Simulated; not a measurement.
SnAs:

```
Sn As
1.0
     0.00000    2.84050    2.84050
     2.84050    0.00000    2.84050
     2.84050    2.84050    0.00000
Sn As
1 1
Direct
  0.00000 0.00000 0.00000
  0.50000 0.50000 0.50000
```

* Program: an electronic-structure code
* Task: relaxation of cell and atoms
* Functional: RPBE
* Potentials or basis: all-electron LAPW, scalar-relativistic
* Basis error allowed: 0.001 eV/atom
* k mesh: 8 × 8 × 8
* Occupations: fermi-dirac, width 0.05 eV
* Spin: no spin polarisation

At the start: volume 22.92 Å³/atom.

Where does the relaxation end?

Over 5 steps the energy falls by 41.9 meV/atom and the volume is 25.14 Å³/atom (+9.7 %); space group Fm-3m (No. 225, to 0.05 Å).

The path:
```csv
step,energy change (eV),largest force (eV/Å),volume (Å³)
1,0.0000,0.0000,45.84
2,-0.0624,0.0000,52.80
3,-0.0833,0.0000,50.64
4,-0.0839,0.0000,50.27
5,-0.0839,0.0000,50.27
```

Final structure:
```yaml
crystal:
  lattice:
    - [0.00000, 2.92931, 2.92931]
    - [2.92931, 0.00000, 2.92931]
    - [2.92931, 2.92931, 0.00000]
  atoms:
    - { symbol: Sn, position: [0.00000, 0.00000, 0.00000] }
    - { symbol: As, position: [0.50000, 0.50000, 0.50000] }
```

Timing: the RPBE cell relaxation behind this (2 atoms in its input) took 27 s (wall time) on one thread of Arm Neoverse V1, with a peak memory of 0.32 GiB. The command was `dft run input.yaml --threads 1 --pin off --max-ram 3072MiB --backend cpu --events-out ev --progress --plain --runs-dir out`. The host was shared, and the program was a development build.
